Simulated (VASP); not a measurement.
Set up this calculation in VASP 6.6.1, as the native input.

```
Task                   : atomic charges
Functional             : PBE
Potentials or basis    : VASP PAW PBE potentials, release 64 (Ta_pv, S)
Cutoff                 : 520 eV
k mesh                 : 9 × 9 × 9
Occupations            : gaussian, width 0.02 eV
Spin                   : no spin polarisation
Further INCAR settings : ALGO = Normal; EDIFF = 1e-06
```

The structure of TaS2 lies in POSCAR:

```
TaS2
1.0
    1.6688130158      0.9634896439      6.3284135830
   -1.6688130158      0.9634896439      6.3284135830
    0.0000000000     -1.9269792878      6.3284135830
Ta S
1 2
Direct
    0.1667489900      0.1667489900      0.1667489900
    0.4184459300      0.4184459300      0.4184459300
    0.5818050800      0.5818050800      0.5818050800
```

Measurements of this composition are mostly on another form, of space group No. 194.

The input as run:

INCAR

```
  PREC = Accurate
  ENCUT = 520
  EDIFF = 1E-6
  ISMEAR = 0
  SIGMA = 0.02
  LREAL = F
  LASPH = T
  NELM = 80
  ALGO = Normal
  ISIF = 2
  LWAVE = F
  LCHARG = T
  GGA = PE
  LORBIT = 10
  LELF = T
  LVHAR = T
```

KPOINTS

```
regular mesh
0
Gamma
  9 9 9
```

Potentials or basis: VASP PAW PBE potentials, release 64 (Ta_pv, S).

The run is started by

```bash
$ cat potpaw_PBE.64/Ta_pv/POTCAR potpaw_PBE.64/S/POTCAR > POTCAR
$ mpirun -np 1 vasp_std > vasp.out
```

Results of the run:

```
Pressure                                              : 1.3 GPa
Largest force                                         : 0.199 eV/Å
Band gap on the k mesh                                : none (metal or under the smearing width)
Valence electrons inside the program's atomic spheres : Ta 8.81; S 3.73
```

It took 2.5 min on 1 thread of Intel(R) Xeon(R) Platinum 8488C (Sapphire Rapids), on a shared host, peak memory 0.37 GiB.
